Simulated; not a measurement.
Input and command of a plane-wave DFT calculation:

```yaml
crystal:
  lattice:
    - [6.98985191, 0.0, 0.0]
    - [0.0, 6.98985191, 0.0]
    - [0.0, 0.0, 3.66328402]
  atoms:
    - { symbol: Hf, position: [0.67322933, 0.82677067, 0.5] }
    - { symbol: Hf, position: [0.82677067, 0.32677067, 0.5] }
    - { symbol: Hf, position: [0.32677067, 0.17322933, 0.5] }
    - { symbol: Hf, position: [0.17322933, 0.67322933, 0.5] }
    - { symbol: Hf, position: [0.5, 0.5, 0.0] }
    - { symbol: Hf, position: [0.0, 0.0, 0.0] }
    - { symbol: Si, position: [0.62360275, 0.12360275, 0.0] }
    - { symbol: Si, position: [0.87639725, 0.62360275, 0.0] }
    - { symbol: Si, position: [0.12360275, 0.37639725, 0.0] }
    - { symbol: Si, position: [0.37639725, 0.87639725, 0.0] }
basis:
  ecutwfc: 420
kpoints:
  mp_grid: { grid: [6, 6, 10] }
hamiltonian:
  xc: pbe
scf:
  occupations: { method: gaussian, width: 0.1 }
  algorithm: direct_min
output:
  forces: true
  stress: true
  eigenvalues: true
```

```bash
dft run input.yaml --threads 2 --pin off --max-ram 5120MiB --backend cpu --events-out ev --progress --plain --runs-dir out
```

Processor: Intel(R) Xeon(R) Processor @ 2.50GHz (Skylake/Cascade Lake), 2 threads, on a host shared with other jobs.

Question: How long does it run, and how much memory does it take?

Answer: About 4 min on 2 threads of Intel(R) Xeon(R) Processor @ 2.50GHz (Skylake/Cascade Lake), on a shared host, peak memory 3 GiB. It solves 104 bands at 60 k points (the mesh reduced by symmetry) with about 3489 plane waves, in 6 SCF iterations.
